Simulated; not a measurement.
Input and command of a plane-wave DFT calculation:

```yaml
crystal:
  lattice:
    - [0.0, 5.4700937543, -5.4700937543]
    - [5.4700937543, 5.4700937543, 0.0]
    - [5.4700937543, 0.0, -5.4700937543]
  atoms:
    - { symbol: S, position: [0.1314554198, 0.1247001476, 0.1328647938] }
    - { symbol: Si, position: [0.125, 0.625, 0.125] }
    - { symbol: Si, position: [0.625, 0.125, 0.125] }
    - { symbol: Si, position: [0.625, 0.625, 0.125] }
    - { symbol: Si, position: [0.125, 0.125, 0.625] }
    - { symbol: Si, position: [0.125, 0.625, 0.625] }
    - { symbol: Si, position: [0.625, 0.125, 0.625] }
    - { symbol: Si, position: [0.625, 0.625, 0.625] }
    - { symbol: Si, position: [0.2662593116, 0.7336498165, 0.2372466396] }
    - { symbol: Si, position: [0.2414939523, 0.2553681892, 0.2638211134] }
    - { symbol: Si, position: [0.75, 0.75, 0.25] }
    - { symbol: Si, position: [0.7535927911, 0.2366862823, 0.2516254028] }
    - { symbol: Si, position: [0.25, 0.75, 0.75] }
    - { symbol: Si, position: [0.2523636596, 0.2510959082, 0.7430179474] }
    - { symbol: Si, position: [0.75, 0.75, 0.75] }
    - { symbol: Si, position: [0.75, 0.25, 0.75] }
  host:
    lattice:
      - [0.0, 2.7350468771, 2.7350468771]
      - [2.7350468771, 0.0, 2.7350468771]
      - [2.7350468771, 2.7350468771, 0.0]
    atoms:
      - { symbol: Si, position: [0.75, 0.75, 0.75] }
      - { symbol: Si, position: [0.5, 0.5, 0.5] }
basis:
  ecutwfc: 420
  xc_grid: 2
kpoints:
  mp_grid: { grid: [2, 2, 2], shift: [0.0, 0.0, 0.0] }
hamiltonian:
  xc: pbe
scf:
  occupations: { method: gaussian, width: 0.01 }
output:
  forces: true
  stress: false
  eigenvalues: true
  charged_corrections:
    defect_position: [0.125, 0.125, 0.125]
    epsilon: [[12.9823, 0.0, 0.0], [0.0, 12.9823, 0.0], [0.0, 0.0, 12.9823]]
  write_density: true
  write_potential: true
  elf: true
  volumetric_format: npy
relax:
  adjacent_minimum: "off"
  f_tol: 0.025
  max_steps: 45
```

```bash
dft run input.yaml --threads 4 --pin off --max-ram 8192MiB --backend cpu --events-out ev --progress --plain --runs-dir out
```

Processor: Intel(R) Xeon(R) Processor @ 2.10GHz (Emerald Rapids), 4 threads, on a host shared with other jobs.

Question: Estimate time, memory and problem size.

Answer: About 60 s on 4 threads of Intel(R) Xeon(R) Processor @ 2.10GHz (Emerald Rapids) (shared host), peak memory 0.83 GiB. It solves 49 bands at 8 k points (the mesh reduced by the symmetry that the task leaves, which can be less than the crystal's) with about 6375 plane waves, in 20 SCF iterations over 4 ionic steps.
